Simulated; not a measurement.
GdGa (Cmcm): couplings from the magnetic force theorem

The geometry is a structure from the Materials Project, held fixed and not relaxed.

Functional, mesh and filling: PBE, 7×7×7 k mesh, Fermi–Dirac smearing of 0.025 eV. PAW means the program on its default frozen-core files. Site moments are integrated in spheres about the atoms.

The run was typed so:

```yaml
crystal:
  lattice:
    - [2.1271917165, -5.5380995285, 0.0]
    - [2.1271917165, 5.5380995285, 0.0]
    - [0.0, 0.0, 4.14298222]
  atoms:
    - { symbol: Gd, position: [0.64406981, 0.35593019, 0.75], spin: 7.0 }
    - { symbol: Gd, position: [0.35593019, 0.64406981, 0.25], spin: -7.0 }
    - { symbol: Ga, position: [0.93033379, 0.06966621, 0.75] }
    - { symbol: Ga, position: [0.06966621, 0.93033379, 0.25] }
magnetization:
  spin_polarized: true
kpoints:
  mp_grid: { grid: [7, 7, 7] }
scf:
  occupations: { method: fermi_dirac, width: 0.025 }
  lower_state_search: "off"
hamiltonian:
  xc: pbe
  pseudopotentials: { kind: paw }
output:
  eigenvalues: false
  eigenstates:
    nscf_kmesh: { grid: [7, 7, 7] }
    top_band: c67
    exchange_couplings: { magnetic: [{ species: Gd }] }
```

Command: `dft run input.yaml --threads 2 --pin off --max-ram 6144MiB --backend cpu --events-out ev --progress --plain --runs-dir out`

Site moments (μB): Gd1 7.02, Gd2 -7.02, Ga3 0.00, Ga4 0.00. Cell moment 0.00 μB.

Couplings come from the force theorem (directions of the magnetic atoms constrained, all else relaxed) on a 7×7×7 mesh, with E = −Σ J e_i·e_j over ordered pairs of unit vectors, so positive J favours parallel moments.

| pair | count | J PAW (meV) |
| --- | --- | --- |
| Gd1–Gd at 3.78 Å | 4 | +4.21 |
| Gd1–Gd at 3.80 Å | 2 | +2.86 |
| Gd1–Gd at 4.14 Å | 2 | +2.15 |
| Gd1–Gd at 4.25 Å | 2 | +2.49 |
| Gd1–Gd at 5.71 Å | 4 | 0.00 |
| Gd1–Gd at 5.93 Å | 4 | +1.20 |
| Gd1–Gd at 5.94 Å | 4 | -0.61 |
| Gd1–Gd at 6.98 Å | 4 | +0.83 |
| Gd1–Gd at 6.99 Å | 2 | +1.37 |
| Gd1–Gd at 7.11 Å | 4 | -1.14 |
| Gd1–Gd at 7.24 Å | 8 | +0.40 |
| Gd1–Gd at 8.15 Å | 2 | +0.87 |

The program reports that this state isn't the lowest of its own couplings. The gain of the softest rotation is smaller than what its band sum leaves out of a whole turn, though, so more bands could change its sign.

The couplings come from one mesh, and their convergence in k wasn't tested.

Without U a semilocal functional puts the f levels too near the Fermi level, which can change moments and the order of magnetic states; site and cell moments are spin moments. The runs typed with the search for lower states off end where their start leads. Spin–orbit coupling is left out although heavy atoms are present. With open f shells a run can end in a state that isn't the lowest. None of this fixes the real material's magnetic order: only patterns that fit the cell were computed, at zero temperature, with a functional that can overstate moments.

Cost: the run behind this (4 atoms in its input) took 13 min of wall time on 2 threads of Arm Neoverse V2, with a peak memory of 2.9 GiB. The host was shared, so the time is rough. The program was a development build.
